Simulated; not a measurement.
MgO₂: energy along a strain

MgO₂, R-3m, a = 3.168 Å, c = 10.372 Å. The structure is a Materials Project entry; whether it is the stable form wasn't checked. The program: PBEsol, PAW, 420 eV, Γ-centred 12×12×12 mesh on 3 atoms, Gaussian smearing 0.05 eV; no spin polarisation. Cell vectors (Å): 1.584 0.914 3.457; -1.584 0.914 3.457; 0.000 -1.829 3.457. The cell is strained by x per cent times the pattern (0 0 0 1 0 0) in the order xx yy zz yz xz xy (engineering shears), with fractional coordinates held. y is the free energy over the start, V0 = 10.014 Å³/atom. Points with a strain past 8.5 % were computed too (3) and aren't used here.

| x (%) | y (meV/atom) |
| --- | --- |
| -7.50 | ? |
| -5.00 | 5.78 |
| -2.50 | 1.44 |
| 0.00 | 0.00 |
| 2.50 | 1.42 |
| 5.00 | 5.62 |
| 7.50 | 12.61 |

Question: Fit y = c2 x² + c3 x³ to the other rows, get the stiffness along the pattern, and predict the missing energy.

Answer: Least squares on the rows shown. y = 0.2283 x² − 0.0005626 x³. The clamped-ion stiffness p·C·p = 2 × 2.283 eV × 160.2 / 10.014 Å³ = 73 GPa, which is C44 in these axes. At x = -7.50 the fit asked for gives 13.08 meV/atom. The run gave 13.13 meV/atom, so the fit is 0.05 meV/atom too low, a small miss on the scale of the series.

Cost: 10 runs of about 1.1 core-minutes in all, on Intel Xeon Platinum 8488C (Sapphire Rapids) (shared hosts).